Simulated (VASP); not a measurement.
The system is GeSe.

```
Se Ge
1.0
    10.79000    0.00000    0.00000
     0.00000    3.82000    0.00000
     0.00000    0.00000    4.38000
Se Ge
4 4
Direct
  0.14800 0.25000 0.50300
  0.64800 0.25000 0.99700
  0.35200 0.75000 0.00300
  0.85200 0.75000 0.49700
  0.87900 0.25000 0.10600
  0.37900 0.25000 0.39400
  0.62100 0.75000 0.60600
  0.12100 0.75000 0.89400
```

Base run:

* Program: VASP 6.6.1
* Functional: BLYP
* Potentials or basis: VASP PAW PBE potentials, release 64 (Se, Ge_d)
* Cutoff: 520 eV
* k mesh: 3 × 7 × 6
* Occupations: fermi-dirac, width 0.05 eV
* Spin: no spin polarisation

Its results: band gap on the k mesh 0.73 eV, indirect (least direct gap 0.82 eV); pressure 8.3 GPa; largest force 0.335 eV/Å.

The run is repeated on the same cell with these changes: functional from BLYP to PW91; further incar settings from ALGO = Fast; EDIFF = 1e-06 to ALGO = Fast; EDIFF = 1e-06; NBANDS = 50. What comes out?

Band gap on the k mesh 0.63 eV, indirect (least direct gap 0.73 eV); pressure 3.4 GPa; largest force 0.273 eV/Å.

Caveats: the PAW data sets were made with another functional, which shifts forces and pressure a little.

Wall time of the runs with 8 atoms in the input: PW91 band structure, 7 min; BLYP band structure, 13 min. They ran on one MPI rank of Intel Xeon 6975P-C (Granite Rapids). Launch command: `mpirun -np 1 vasp_std > vasp.out`. The times give a sense of scale, and aren't a controlled comparison. The hosts were shared, so the times are rough.
